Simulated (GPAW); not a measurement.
# ZnCdTe (Cc) in GPAW: band structure with PBEsol

Aim: the band structure of ZnCdTe with PBEsol.

Program: GPAW 26.7.0. These are calculated values, not measurements. Logs are shortened: lines on timing, memory, paths and dates and some standing lists are left out, and cuts for length are marked. The log counts tension as positive stress, the text compression.

## (1) The structure

It takes space group Cc (No. 9, monoclinic). Conventional cell: a = 7.221 Å, b = 7.314 Å, c = 6.863 Å, α = 90.00°, β = 116.99°, γ = 90.00°. Around Te (site symmetry 1) lie 2 Zn at 2.71 to 2.72 Å and 2 Cd at 2.97 to 3.08 Å. Around Cd (site symmetry 1) lie 2 Zn at 2.70 to 2.79 Å and 2 Te at 2.97 to 3.08 Å. Zn (site symmetry 1) is surrounded by 2 Cd at 2.70 to 2.79 Å and 2 Te at 2.71 to 2.72 Å.

The cell comes from a database or a generator and needn't be the stable form of this composition.

## (2) Band structure, PBEsol

Contents of run.py:

```python
from ase import Atoms
from ase.dft.bandgap import bandgap
from ase.io import write
from ase.units import GPa
from gpaw import GPAW, PW, setup_paths

setup_paths.insert(0, '.')

atoms = Atoms(['Te', 'Te', 'Cd', 'Cd', 'Zn', 'Zn'],
              cell=[[3.6103990469, -3.6571297558, 0.0],
                    [3.6103990469, 3.6571297558, 0.0],
                    [-3.1147377926, 0.0, 6.1157316204]],
              scaled_positions=[[0.956776, 0.714876, 0.778392],
                                [0.714876, 0.956776, 0.278392],
                                [0.43852, 0.282411, 0.579278],
                                [0.282411, 0.43852, 0.079278],
                                [0.048027, 0.582807, 0.392331],
                                [0.582807, 0.048027, 0.892331]],
              pbc=True)

calc = GPAW(mode=PW(600),
            xc='PBEsol',
            kpts={'size': (4, 4, 3), 'gamma': True},
            occupations={'name': 'fermi-dirac', 'width': 0.05},
            nbands=48,
            convergence={'density': 1e-05, 'energy': 1e-05},
            maxiter=150,
            txt='gpaw.txt')
atoms.calc = calc
energy = atoms.get_potential_energy()
forces = atoms.get_forces()
stress = atoms.get_stress()
calc.write('gs.gpw')
write('result.traj', atoms)
print(f'Energy: {energy:.6f} eV')
print('Forces (eV/A):')
print(forces.round(4))
print('Stress (GPa):', (stress / GPa).round(3))
print('Fermi level:', round(calc.get_fermi_level(), 4), 'eV')
print(f'Gap: {bandgap(calc)[0]:.4f} eV, direct: {bandgap(calc, direct=True)[0]:.4f} eV')

path = atoms.cell.bandpath('GYFLI,I1ZHF1,H1Y1XGN,MG', npoints=80, eps=1e-4)
bs_calc = calc.fixed_density(kpts=path, symmetry='off', nbands=77,
                             convergence={'bands': 'CBM+6.0', 'eigenstates': 1e-6}, txt='bands.txt')
bs = bs_calc.band_structure()
bs.write('bs.json')
print(f'Gap on the path: {bandgap(bs_calc)[0]:.4f} eV')
```

Potentials or basis: PAW data sets generated in the run's folder for this functional, pw.

Launch:

```
gpaw-setup -f PBEsol Cd Te Zn
OMP_NUM_THREADS=1 python run.py
```

gpaw.txt:

```text
__  _  _
 | _ |_)|_||  |
 |__||  | ||/\| - 26.7.0

Input parameters:
  mode=PW(ecut=600.0),
  convergence={'density': 1e-05, 'energy': 1e-05},
  kpts=MonkhorstPack(size=(4, 4, 3), gamma=True),
  maxiter=150,
  nbands=48,
  occupations=Occupations(name='fermi-dirac', width=0.05),
  xc=XC(name='PBEsol')

Diagonalizing LCAO Hamiltonian
Converting LCAO to pw mode

       Zn         Te
              Zn
           Cd
                       Te

                Cd

Atoms  # Å, Bohr magnetons
|   | symbol |         x |         y |        z |    initial magnetic moments |
|---|--------|-----------|-----------|----------|-----------------------------|
| 0 |     Te |  3.610844 | -0.884660 | 4.760437 | ( 0.0000,  0.0000,  0.0000) |
| 1 |     Te |  5.168213 |  0.884660 | 1.702571 | ( 0.0000,  0.0000,  0.0000) |
| 2 |     Cd |  0.798550 | -0.570911 | 3.542709 | ( 0.0000,  0.0000,  0.0000) |
| 3 |     Cd |  2.355918 |  0.570911 | 0.484843 | ( 0.0000,  0.0000,  0.0000) |
| 4 |     Zn |  1.055554 |  1.955760 | 2.399391 | ( 0.0000,  0.0000,  0.0000) |
| 5 |     Zn | -0.501815 | -1.955760 | 5.457257 | ( 0.0000,  0.0000,  0.0000) |

Unit cell  # Å
| periodic |         x |         y |        z |  lengths |     angles |
|----------|-----------|-----------|----------|----------|------------|
|      yes |  3.610399 | -3.657130 | 0.000000 | 5.139025 | 108.592581 |
|      yes |  3.610399 |  3.657130 | 0.000000 | 5.139025 | 108.592581 |
|      yes | -3.114738 |  0.000000 | 6.115732 | 6.863218 |  90.736821 |

Number of symmetries: 1
Symmetry operations  # r_c * U_cc + t_c -> r_c
|   | kind |            matrix            |
|---|------|------------------------------|
| 0 |  E   |  1, 0, 0,  0, 1, 0,  0, 0, 1 |

BZ-sampling:
  Number of BZ points: 48
  Number of IBZ points: 26

  Monkhorst-Pack size: [4, 4, 3]
  Monkhorst-Pack shift: [0.125, 0.125, 0.0]

K-points  # in reciprocal-cell coordinates
|     |                                coordinates |     weight |
|-----|--------------------------------------------|------------|
|   0 | (  0.00000000,   0.00000000,   0.00000000) | 0.02083333 |
|   1 | (  0.00000000,   0.00000000,   0.33333333) | 0.04166667 |
|   2 | (  0.00000000,   0.25000000,  -0.33333333) | 0.04166667 |
|   3 | (  0.00000000,   0.25000000,   0.00000000) | 0.04166667 |
|   4 | (  0.00000000,   0.25000000,   0.33333333) | 0.04166667 |
|   5 | (  0.00000000,   0.50000000,   0.00000000) | 0.02083333 |
|   6 | (  0.00000000,   0.50000000,   0.33333333) | 0.04166667 |
|   7 | (  0.25000000,  -0.25000000,  -0.33333333) | 0.04166667 |
|   8 | (  0.25000000,  -0.25000000,   0.00000000) | 0.04166667 |
|   9 | (  0.25000000,  -0.25000000,   0.33333333) | 0.04166667 |
| ... |                                            |            |
|  25 | (  0.50000000,   0.50000000,   0.33333333) | 0.04166667 |

Plane wave coefficients: 5415
Cutoff: 600.0 eV

Spin-components: 1 (collinear spins)
Bands:           48
Projectors:      34
Spin-degeneracy: 2
Datatype:        complex128

Parallelization:
  kpt:    1
  domain: 1
  band:   1

Density:
  Valence electrons: 60.0
  Components: 1
  Grid points: [30 30 40]
  Charge: 0.0  # |e|

Potential:
  Grid points: [30 30 40]

species:
  Te:
    name:    Tellurium
    Z:       52.0
    valence: 6
    core:    46
    charge:  0.0  # [|e|]
    compensation charges:
      type: gauss
      rc: 0.36  # [Å]
      lmax: 2
    cutoffs:
      filter: 2.09  # [Å]
      core: 3.17  # [Å]
    projectors
    | kind |    occ | energy [eV] | rcut [Å] |
    |------|--------|-------------|----------|
    |   5s |  2.000 |     -15.132 |    1.180 |
    |   5p |  4.000 |      -5.970 |    1.196 |
    |    s |        |      12.080 |    1.180 |
    |    p |        |      21.241 |    1.196 |
    |    d |        |       0.000 |    1.238 |

    Using partial waves for Te as LCAO basis

  Cd:
    name:    Cadmium
    Z:       48.0
    valence: 12
    core:    36
    charge:  0.0  # [|e|]
    compensation charges:
      type: gauss
      rc: 0.38  # [Å]
      lmax: 2
    cutoffs:
      filter: 2.12  # [Å]
      core: 2.62  # [Å]
    projectors
    | kind |    occ | energy [eV] | rcut [Å] |
    |------|--------|-------------|----------|
    |   5s |  2.000 |      -5.696 |    1.191 |
    |   5p |  0.000 |      -1.145 |    1.228 |
    |   4d | 10.000 |     -11.735 |    1.164 |
    |    s |        |      21.516 |    1.191 |
    |    p |        |      26.066 |    1.228 |
    |    d |        |      15.476 |    1.164 |

    Using partial waves for Cd as LCAO basis

  Zn:
    name:    Zinc
    Z:       30.0
    valence: 12
    core:    18
    charge:  0.0  # [|e|]
    compensation charges:
      type: gauss
      rc: 0.37  # [Å]
      lmax: 2
    cutoffs:
      filter: 2.14  # [Å]
      core: 2.28  # [Å]
    projectors
    | kind |    occ | energy [eV] | rcut [Å] |
    |------|--------|-------------|----------|
    |   4s |  2.000 |      -5.996 |    1.286 |
    |   4p |  0.000 |      -1.076 |    1.270 |
    |   3d | 10.000 |     -10.170 |    1.180 |
    |    s |        |      21.215 |    1.286 |
    |    p |        |      26.135 |    1.270 |
    |    d |        |      17.041 |    1.180 |

    Using partial waves for Zn as LCAO basis

Reference energy: -771273.929076  # eV

eigensolver:
  PPCG
  Converge bands: occupied
  niter=2

density mixing:
  MSR1-Mixer
  Pratt-step length: 0.05
  Maximum mixing coefficient: 0.75
  Old densities: 10
  SVD Regularization: 0.005
  Good broyden scale: 1.0
  Trust region scale: 1.0
  Backstep threshold: 4.0
  History deletion threshold: 6.0
  Fourier metric: weight=20.0, sigma=0.015

occupation numbers:
  Fermi-Dirac:
    width: 0.0500  # eV

poisson solver:
  ecut: 4800.0  # eV

xc functional:
  name: PBEsol with 2 nearest neighbor stencil

convergence criteria:
- Maximum integral of absolute [dens]ity change: 1e-05 electrons / valence electron
- Maximum [total energy] change in last 3 cyles: 1e-05 eV / valence electron
- Maximum integral of absolute [eigenst]ate change: 4e-08 eV^2 / valence electron
maximum number of iterations: 150

SCF iterations
|iter     | |      energy | eigst |  dens |
|---------|-|-------------|-------|-------|
|iter:   1| |  -13.669283 | +0.55 |       |
|iter:   2| |  -13.606932 | -1.55 | -1.35 |
|iter:   3| |  -13.223681 | -1.65 | -1.40 |
|iter:   4| |  -13.187448 | -2.34 | -1.77 |
|iter:   5| |  -13.185304 | -3.50 | -2.17 |
|iter:   6| |  -13.184979 | -4.00 | -2.80 |
|iter:   7| |  -13.185032c| -5.27 | -3.17 |
|iter:   8| |  -13.185047c| -5.46 | -3.64 |
|iter:   9| |  -13.185047c| -6.85 | -4.35 |
|iter:  10| |  -13.185047c| -8.15c| -4.95 |
|iter:  11| |  -13.185047c| -7.43c| -5.47c|

Converged in 11 steps
Energy contributions relative to reference atoms: (reference = -771273.929076)

Energy contributions:
  Kinetic:          16.649656
  Coulomb:         -13.338433
  Zero:              0.416098
  External:          0.000000
  Xc:              -16.907197
  Entropy:          -0.010341
  Spinorbit:         0.000000
  ----------------------------
  Free energy:     -13.190218
  Extrapolated:    -13.185047

dipole moment: (15.678555, 0.000003, -4.503839)  # |e|*Ang

Fermi level: 4.727
Eigenvalues  # (at kpt = [0.000, 0.000, 0.000])
| band index |      eig [eV] | occ [0-2] |
|------------|---------------|-----------|
|          0 |        -6.970 |     2.000 |
|        ... |               |           |
|         23 |         0.794 |     2.000 |
|         24 |         1.343 |     2.000 |
|         25 |         2.065 |     2.000 |
|         26 |         2.411 |     2.000 |
|         27 |         2.639 |     2.000 |
|         28 |         3.492 |     2.000 |
[... 8 lines left out ...]
|         37 |         9.978 |     0.000 |
|         38 |        10.616 |     0.000 |
|        ... |               |           |
|         47 |        14.042 |     0.000 |

No gap
No difference between direct/indirect transitions

Forces  # eV/Ang
|        x |        y |        z |
|----------|----------|----------|
| -0.02651 | -0.01300 | -0.05743 |  # Te   0
| -0.02651 |  0.01305 | -0.05759 |  # Te   1
|  0.08543 | -0.06528 |  0.05293 |  # Cd   2
|  0.08545 |  0.06525 |  0.05275 |  # Cd   3
| -0.05899 | -0.02475 |  0.00486 |  # Zn   4
| -0.05898 |  0.02477 |  0.00483 |  # Zn   5

Stress tensor  # eV/Ang^3
|         x |         y |         z |
|-----------|-----------|-----------|
|  0.018710 |  0.000000 | -0.002363 |
|  0.000000 |  0.023782 | -0.000000 |
| -0.002363 | -0.000000 |  0.020738 |

# Writing to gs.gpw (mode='')
```

Run time: 9.8 min. Hardware: 1 thread of Arm Neoverse V2, shared host; peak memory 1.1 GiB.

Results:

```yaml
Free_energy: -13.1902 eV
Pressure: -3.4 GPa
Largest_force: 0.120 eV/Å
Band_gap_along_the_path: none (metal or under the smearing width)
```

Forces in eV/Å, atoms in the order of the input:
```
Te  -0.027 -0.013 -0.057
Te  -0.027  0.013 -0.058
Cd   0.085 -0.065  0.053
Cd   0.085  0.065  0.053
Zn  -0.059 -0.025  0.005
Zn  -0.059  0.025  0.005
```

Levels at the corners of the path, in eV from the Fermi level:
```tsv
point	band 28	band 29	band 30	band 31	band 32	band 33
Γ	-2.09	-1.24	-1.23	0.00	2.91	3.27
Y	-2.22	-1.12	-0.56	1.52	1.78	3.74
F	-2.35	-0.78	-0.70	1.47	1.60	3.90
L	-2.05	-1.40	-1.40	2.12	2.12	3.88
I	-1.98	-1.34	-1.34	1.77	1.77	3.91
I1	-1.98	-1.34	-1.34	1.77	1.77	3.91
Z	-1.16	-0.95	-0.95	1.91	1.91	2.68
H	-1.89	-1.67	-0.84	1.36	2.19	3.53
F1	-2.35	-0.78	-0.70	1.47	1.60	3.90
H1	-1.89	-1.67	-0.84	1.36	2.19	3.53
Y1	-2.22	-1.12	-0.56	1.52	1.78	3.74
X	-2.04	-1.69	-1.30	1.42	2.83	3.78
Γ	-2.09	-1.24	-1.23	0.00	2.91	3.27
N	-1.61	-1.02	-0.20	0.59	0.84	1.70
M	-1.56	-0.91	-0.03	1.08	1.40	1.81
Γ	-2.09	-1.24	-1.23	0.00	2.91	3.27
```

Caveat: spin-orbit coupling is left out, which moves the levels of the heavy elements.
